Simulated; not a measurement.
## Ta5N6: Coordination and Ta-181 quadrupole coupling

Cell: a computed structure from the Materials Project (it need not be an observed phase).

```cif
data_Ta5N6
_symmetry_space_group_name_H-M 'P6_3/mcm'
_symmetry_Int_Tables_number 193
_cell_length_a 5.1913
_cell_length_b 5.1913
_cell_length_c 10.4379
_cell_angle_alpha 90.000
_cell_angle_beta 90.000
_cell_angle_gamma 120.000
loop_
_atom_site_label
_atom_site_type_symbol
_atom_site_symmetry_multiplicity
_atom_site_Wyckoff_symbol
_atom_site_fract_x
_atom_site_fract_y
_atom_site_fract_z
Ta1 Ta 6 g 0.6762 0.0000 0.7500
Ta7 Ta 4 d 0.3333 0.6667 0.5000
N N 12 k 0.3413 0.3413 0.3786
```

One atom of each set is listed.

Computed with an electronic-structure code: DFT, PBE, plane waves and PAW (field gradients read without the response of the frozen cores, which leaves them typically 4 to 6 % off), with spin–orbit coupling, 420 eV cutoff, Γ-centred 7×7×4 k-points, Fermi–Dirac smearing 0.05 eV.

Q(Ta-181) = 3170 mb.

**Question.** Rank these Ta sites by |C_Q|, smallest first.
A. Ta1: 6 N at 2.19–2.20 Å
B. Ta7: 6 N at 2.13 Å

**Answer.** B (133 MHz, η = 0.00), A (804 MHz, η = 0.07).

An axis of threefold or higher order runs through Ta7, so V_zz lies along it and η is zero.

With no gap above 0.1 eV, as in a metal, the gradients converge slowly in k; expect changes of a tenth or more on a denser mesh.

Timing: the run behind this (22 atoms in its input) took 6.5 min of wall time on one thread of AMD EPYC 9R14 (Zen 4), with a peak memory of 2.4 GiB. The command was `dft run input.yaml --threads 1 --pin off --max-ram 3072MiB --backend cpu --events-out ev --progress --plain --runs-dir out`. The host was shared with other jobs. The program was a development build.
